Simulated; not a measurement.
# Te₂W: field gradients at two levels of theory

Cell: an entry of the Crystallography Open Database (COD), ions relaxed with PBE at fixed cell.

Space group Pmn2_1 (No. 31); a = 3.4960, b = 6.2820, c = 14.0700 Å.

| site | Wyckoff | site symmetry | x | y | z |
| --- | --- | --- | --- | --- | --- |
| Te1 | 2a | m.. | 0.5000 | 0.7033 | 0.9038 |
| Te3 | 2a | m.. | 0.0000 | 0.6463 | 0.6565 |
| Te5 | 2a | m.. | 0.5000 | 0.1506 | 0.6109 |
| Te7 | 2a | m.. | 0.0000 | 0.1969 | 0.8583 |
| W9 | 2a | m.. | 0.0000 | 0.4539 | 0.0152 |
| W11 | 2a | m.. | 0.5000 | 0.0987 | 0.9996 |

One atom of each set is listed.

First run. Computed with an electronic-structure code: DFT, PBE, plane waves and PAW, scalar-relativistic, 420 eV cutoff, Γ-centred 12×7×3 k-points, Fermi–Dirac smearing 0.05 eV.

| site | V_zz (10²¹ V/m²) | η |
| --- | --- | --- |
| Te1 | -21.5 | 0.94 |
| Te3 | 11.06 | 0.99 |
| Te5 | -21.8 | 0.94 |
| Te7 | 11.33 | 0.83 |
| W9 | -16.39 | 0.75 |
| W11 | -16.81 | 0.76 |

Second run. The same atoms and settings, except that the functional is LDA.

Problem. Given the first result, estimate the second.

Solution. 

| site | V_zz | η | change of V_zz |
| --- | --- | --- | --- |
| Te1 | -20.6 | 0.97 | +0.90 |
| Te3 | -10.52 | 0.99 | – |
| Te5 | -20.9 | 0.97 | +0.93 |
| Te7 | 10.77 | 0.83 | -0.56 |
| W9 | -16.31 | 0.76 | +0.08 |
| W11 | -16.74 | 0.76 | +0.07 |

The largest change of V_zz along a kept axis is on Te5, from -21.8 to -20.9. In per cent, |V_zz| changes by -5 to -4 on Te, 0 on W (all sites that start above 2, bar those whose gradient vanishes or changes sign or whose main axis turns by over 40°). On Te3 the largest principal value lies along another axis in the second run, so the two V_zz can't be compared directly.

The run finds no gap above 0.1 eV (a metal, or nearly one), so the gradients can move by 10 % or more with the k-mesh. Without spin–orbit coupling the gradients at and beside Te and W can be off by some per cent, at some sites by more.
For the second run: The largest force is 0.6 eV/Å, so the atoms aren't at the calculated equilibrium and relaxing them would move these values.

Cost: of two timed runs behind this (inputs of 12 atoms), the shorter took 53 s of wall time and the longer 93 s, on 4 threads of Intel Xeon Platinum 8375C (Ice Lake). Launch command: `dft run input.yaml --threads 4 --pin off --max-ram 8192MiB --backend cpu --events-out ev --progress --plain --runs-dir out`. The hosts were shared with other jobs. The program was a development build.
